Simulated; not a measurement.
## NaTiO2: equation of state with r2SCAN

The system is NaTiO2.

```
CELL_PARAMETERS angstrom
1.50659 0.86983 5.39905
-1.50659 0.86983 5.39905
0.00000 -1.73966 5.39905
ATOMIC_POSITIONS crystal
Ti 0.50000 0.50000 0.50000
Na 0.00000 0.00000 0.00000
O 0.23620 0.23620 0.23620
O 0.76380 0.76380 0.76380
```

The cell comes from a database or a generator and needn't be the stable form of this composition.

- Program: an electronic-structure code
- Task: equation of state
- Functional: r2SCAN
- Potentials or basis: built-in PAW
- Cutoff: 500 eV
- Density cutoff: 2000 eV
- k mesh: 10 × 10 × 10
- Occupations: fermi-dirac, width 0.05 eV
- Spin: no spin polarisation

| Item | Value |
| --- | --- |
| Equilibrium volume | 10.47 Å³/atom |
| Bulk modulus at fixed shape and positions | 174 GPa |
| Pressure derivative of the bulk modulus | 4.3 |

Energy against volume, from the lowest point:
```
volume (Å³/atom)  energy (meV/atom)
           9.976              13.35
          10.188               3.98
          10.401               0.00
          10.613               0.86
          10.825               6.04
          11.038              15.13
          11.250              27.71
```

All runs of the series together: 51 s on 2 threads of Arm Neoverse V2 (shared host).

Caveat: the cell was scaled at fixed shape and fractional positions, which overstates the stiffness of a crystal with free parameters, most of all of layers and chains; the PAW data sets were made with another functional, which shifts forces and pressure a little.
